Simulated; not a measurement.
# AlRh (Pm-3m): reference runs

Reference runs on AlRh: the cell as given and a disturbed copy.

Everything below comes from runs of the program. Logs are shortened: lines on timing, memory, paths and dates and some standing lists are left out, and cuts for length are marked.

## Step 1: The crystal as given

It takes space group Pm-3m (No. 221, cubic). Conventional cell: a = 2.977 Å, b = 2.977 Å, c = 2.977 Å, α = 90.00°, β = 90.00°, γ = 90.00°. Around Rh (site symmetry m-3m) lie 8 Al at 2.58 Å. Al (site symmetry m-3m) has 8 Rh at 2.58 Å as nearest neighbours.

The cell comes from a database or a generator and needn't be the stable form of this composition.

## Step 2: Single point, PBE

Input file input.yaml:

```yaml
crystal:
  lattice:
    - [2.97732247, 0.0, 0.0]
    - [0.0, 2.97732247, 0.0]
    - [0.0, 0.0, 2.97732247]
  atoms:
    - { symbol: Rh, position: [0.5, 0.5, 0.5] }
    - { symbol: Al, position: [0.0, 0.0, 0.0] }
kpoints:
  mp_grid: { grid: [9, 9, 9] }
scf:
  occupations: { method: fermi_dirac, width: 0.05 }
hamiltonian:
  xc: pbe
  pseudopotentials: { kind: all_electron, lapw: { basis_error: 0.001 } }
output:
  forces: true
  stress: true
  eigenvalues: true
  populations: true
```

Potentials or basis: all-electron LAPW, scalar-relativistic.

Launch:

```bash
$ dft run input.yaml --threads 1 --pin off --max-ram 3072MiB --backend cpu --events-out ev --progress --plain --runs-dir out
```

What it wrote:

```text
Warning: RAYON_NUM_THREADS=1 ignored (pool sized by the plan → 1); use --threads N
Rh: projections on atomic orbitals take those of the free atom 1s2 2s2 2p6 3s2 3p6 3d10 4s2 4p6 4d8 5s1, of charge +0.00 (hamiltonian.pseudopotentials.projection_atoms)
Al: projections on atomic orbitals take those of the free atom 1s2 2s2 2p6 3s2 3p1, of charge +0.00 (hamiltonian.pseudopotentials.projection_atoms)
LAPW: plane waves up to 8.032 Å⁻¹, error target 1.0e-3 eV per atom; small_component_spin mean_spin; Al in spheres of 1.160 Å, 11 of its electrons in bands, Dirac shells []; Rh in spheres of 1.419 Å, 27 of its electrons in bands, Dirac shells [] (how accurate: hamiltonian.pseudopotentials.lapw.basis_error, Limitations)
Engine: dft, x86_64-unknown-linux-gnu
Pseudopotentials: kind: all_electron
Pseudopotential: Rh, LAPW, valence charge 27, lapw/all_electron/scalar/gaussian/Rh, Koelling and Harmon's equation, gaussian nucleus
Pseudopotential: Al, LAPW, valence charge 11, lapw/all_electron/scalar/gaussian/Al, Koelling and Harmon's equation, gaussian nucleus
Functional definition: PBE
  parameter kappa = 0.804
  parameter beta = 0.06672455060314922
  exchange = pbe_x(kappa = kappa, mu = beta*pi^2/3)
  correlation = pbe_c(beta = beta)
Crystal: 2 atoms, lattice volume = 26.392 Å³
Basis set: ecut = 245.7878835661679 eV, 251 PW (Γ), exchange–correlation at level 2
Bands: 23, of which v1, the nominal top of the filled ones, is band 19 counted from 1 (18 counted from 0)
Symmetry: 48 space group operations
Space group: Pm-3m (ITA 221), of the structure as read, at distance tolerance 3.0e-5 Å
k-points: 35 of 729
Non-local potential: Rh, projectors of the file, none
Non-local potential: Al, projectors of the file, none
Initial density: superposition of atomic densities (chi_scale 0.1, normalization cell, long waves kept (reshape's long-wave potential 0.00 eV rms))
Initial wavefunctions: plane waves of lowest kinetic energy (no species holds an atomic orbital)
Functional: x = pbe(κ = 0.804, μ = 0.2195149727645171), c = pbe(β = 0.06672455060314922)
iter 1 solved again at ethr=3.72e-4 eV; its pass at ethr=1.00e-1 eV (dr2=1.41e-1 eV) is discarded
SCF iter   1: F=—  HF=-136797.460889 eV  |F-HF|=—  |Δ(HF+E_count)|=         —  Δρ=2.95e-2  dr2=1.42e-1  ethr=3.72e-4  ⟨swp⟩=2.7  Hψ=5386  notcnv=0
preconditioner: auto → none  [insulator: Δε(μ)=0.188 eV  Ē_g=9.171 eV  σ=0.050 eV  W_gap=0.68  n_scr=6 (ndim 8)  ℏωp=25.0 eV  f_vac=0.000  D(μ)=0.41/eV (n_scr^D=0)  ε∞_Penn≈8.5]
SCF iter   2: F=—  HF=-136797.483702 eV  |F-HF|=—  |Δ(HF+E_count)|=   2.28e-2  Δρ=3.59e-2  dr2=5.67e-1  ethr=3.72e-4  ⟨swp⟩=3.0  Hψ=2708  notcnv=0
SCF iter   3: F=—  HF=-136796.981943 eV  |F-HF|=—  |Δ(HF+E_count)|=   5.02e-1  Δρ=8.88e-3  dr2=1.88e-2  ethr=3.72e-4  ⟨swp⟩=2.5  Hψ=2265  notcnv=0
iter 4 solved again at ethr=1.29e-7 eV; its pass at ethr=4.95e-5 eV (dr2=4.91e-5 eV) is discarded
SCF iter   4: F=—  HF=-136796.967494 eV  |F-HF|=—  |Δ(HF+E_count)|=         —  Δρ=5.63e-4  dr2=5.07e-5  ethr=1.29e-7  ⟨swp⟩=2.6  Hψ=4121  notcnv=0
the basis was enlarged: its passes take 707.7 KiB over the memory plan, 1 of 1 planned eigensolver slots
SCF iter   5: F=—  HF=-136796.967459 eV  |F-HF|=—  |Δ(HF+E_count)|=   3.43e-5  Δρ=2.08e-4  dr2=5.67e-6  ethr=1.29e-7  ⟨swp⟩=2.0  Hψ=2282  notcnv=0
SCF iter   6: F=—  HF=-136796.967457 eV  |F-HF|=—  |Δ(HF+E_count)|=   2.33e-6  Δρ=2.41e-5  dr2=5.61e-8  ethr=1.49e-8  ⟨swp⟩=2.1  Hψ=2284  notcnv=0
SCF iter   7: F=-136796.967457 eV  HF=-136796.967457 eV  |F-HF|=4.02e-9  |Δ(HF+E_count)|=   1.46e-7  Δρ=4.27e-6  dr2=2.46e-9  ethr=1.48e-10  ⟨swp⟩=2.8  Hψ=2345  notcnv=0
SCF 1 converged in 7 iterations: F = -136796.967457 eV  dr2 = 2.46e-9
SCF converged after 7 iterations
Free energy (F): -136796.967457 eV
Harris-Foulkes:  -136796.967457 eV  (|F-HF|=4.02e-9)
Internal energy: -136796.965049 eV  (E = F + TS)
E sigma→0 (E₀):  -136796.966253 eV
Entropy (-TS):   -0.002408 eV (-1.204 meV/atom)
Fermi energy:    19.358160 eV
--- Per-component energies (eV) ---
  E_band       = -3313.614963
  E_kinetic    = 142244.783066
  E_xc         = -4291.012442
  E_electrostatic = -274750.735673  (all electrons and nuclei)
  E_smearing   = -0.002408  (= −TS)
  E_closure    = 0.000000  (closes the sum)
  E_atoms      = -136783.809509  (free atoms, spherical and without spin; not in F)
  Σ components = -136796.967457   (vs F -136796.967457, Δ=0.00e0)
  Basis errors (estimates in eV, not in F): energy 2.8e-4 per atom: plane waves 2.4e-4 (1.2e-4 summed), levels above the bands 8.6e-63, relativity 3.4e-8, radial functions 4.3e-5, core shells 6.0e-8; eigenvalues (radial functions only) 2.2e-6; not estimated: angular momenta, meshes, grids; target (lapw.basis_error) 1.0e-3; muffin-tin radii Al 1.160 Å, Rh 1.419 Å
--- Forces (eV/Å), atoms counted from 1 ---
  atom   1  Rh     0.00000000    -0.00000000     0.00000000
  atom   2  Al    -0.00000000     0.00000000     0.00000000
  max |Σ_I F_I| component: 9.86e-32 eV/Å
--- Stress (GPa, compression-positive) ---
        4.852043       0.000000       0.000000
        0.000000       4.852043       0.000000
        0.000000       0.000000       4.852043
  P = ⅓ Tr σ = 4.8520 GPa (48.520 kbar)
--- Band table (eV; the first three rows and the last of 35) ---
  k-point 0: bands = ["-277.5029", "-277.5029", "-277.4707", "-277.4707", "-277.4707", "-83.9131", "-59.4397", "-45.3733", "-45.3733", "-45.3733", "-27.3020", "-27.3020", "-27.3020", "8.5791", "14.4528", "14.4528", "17.7065", "17.7065", "17.7065", "24.4730", "24.4730", "24.4730", "28.9928"]
  k-point 1: bands = ["-277.5029", "-277.5029", "-277.4707", "-277.4707", "-277.4707", "-83.9130", "-59.4385", "-45.3741", "-45.3732", "-45.3732", "-27.3196", "-27.3006", "-27.3006", "8.8121", "14.5256", "14.5279", "17.4814", "17.4814", "17.7302", "23.2995", "24.8899", "24.8899", "28.5992"]
  k-point 2: bands = ["-277.5029", "-277.5029", "-277.4707", "-277.4707", "-277.4707", "-83.9129", "-59.4355", "-45.3761", "-45.3730", "-45.3730", "-27.3639", "-27.2971", "-27.2971", "9.4883", "14.6106", "14.7190", "16.9860", "16.9860", "17.7910", "21.4421", "25.9620", "25.9620", "27.6808"]
  k-point 34: bands = ["-277.5029", "-277.5029", "-277.4707", "-277.4707", "-277.4707", "-83.9116", "-59.4100", "-45.3791", "-45.3791", "-45.3791", "-27.4147", "-27.4145", "-27.4145", "13.4206", "13.6245", "13.6245", "18.6454", "18.6454", "21.1011", "21.5624", "22.4860", "22.4860", "26.3760"]
--- Löwdin populations: 2 sites ---
  site symbol       q [e]
     0     Rh     44.8937
     1     Al     12.9954
  spilling = 0.001912 (of n_electrons = 58.000000)
```

Run time: 5.4 s. Hardware: 1 thread of AMD EPYC 7R43 (Zen 3), shared host; peak memory 0.33 GiB.

What came out:

| Property | Result |
| --- | --- |
| Free energy | -136796.9675 eV |
| Pressure | 4.9 GPa |
| Band gap on the k mesh | none (metal or under the smearing width) |

## Step 3: Single point, PBE (atoms moved at random, drawn with an rms of 0.05 Å)

Edit input.yaml of step 2 so:

```diff
@@ -6,4 +6,4 @@
   atoms:
-    - { symbol: Rh, position: [0.5, 0.5, 0.5] }
-    - { symbol: Al, position: [0.0, 0.0, 0.0] }
+    - { symbol: Rh, position: [0.524449, 0.522781, 0.511015] }
+    - { symbol: Al, position: [-0.007224, 0.006391, 0.001555] }
 kpoints:
```

Potentials or basis: all-electron LAPW, scalar-relativistic.

Launch:

```bash
$ dft run input.yaml --threads 1 --pin off --max-ram 3072MiB --backend cpu --events-out ev --progress --plain --runs-dir out
```

Wall time 68 s (1 thread of AMD EPYC 7R43 (Zen 3), shared host); peak memory 0.75 GiB.

Results (log left out):

| Property | Result |
| --- | --- |
| Free energy | -136796.9274 eV |
| Pressure | 5.8 GPa |
| Largest force | 0.736 eV/Å |
| Band gap on the k mesh | none (metal or under the smearing width) |

Forces in eV/Å, atoms in the order of the input:
```
Rh  -0.628 -0.332 -0.193
Al   0.628  0.332  0.193
```

Stress tensor (GPa, compression positive):
```
5.52 0.73 0.43
0.73 5.83 0.23
0.43 0.23 5.91
```

Levels at points of the mesh, in eV from the Fermi level:
```tsv
k point	band 16	band 17	band 18	band 19	band 20	band 21	band 22	band 23
(0.00, 0.00, 0.00)	-4.91	-1.68	-1.65	-1.65	5.12	5.13	5.16	9.65
```
